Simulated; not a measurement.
**SnTe: equation of state with r2SCAN**

SnTe:

```
Te Sn
1.0
     0.00000    3.15085    3.15085
     3.15085    0.00000    3.15085
     3.15085    3.15085    0.00000
Te Sn
1 1
Direct
  0.50000 0.50000 0.50000
  0.00000 0.00000 0.00000
```

```json
{
  "Program": "unnamed code",
  "Task": "equation of state",
  "Functional": "r2SCAN",
  "Potentials or basis": "all-electron LAPW, scalar-relativistic",
  "Basis error allowed": "0.001 eV/atom",
  "k mesh": "7 × 7 × 7",
  "Occupations": "fermi-dirac, width 0.05 eV",
  "Spin": "no spin polarisation"
}
```

- Equilibrium volume: 32.31 Å³/atom
- Bulk modulus: 44 GPa
- Pressure derivative of the bulk modulus: 4.4

Energy against volume, from the lowest point:
```tsv
volume (Å³/atom)	energy (meV/atom)
29.404	42.04
30.030	24.84
30.656	12.51
31.281	4.53
31.907	0.50
32.532	0.00
33.158	2.69
```

All runs of the series together: 59 s on 1 thread of Arm Neoverse V2 (shared host).

 The run has no spin-orbit coupling, so splittings on Te are missing.
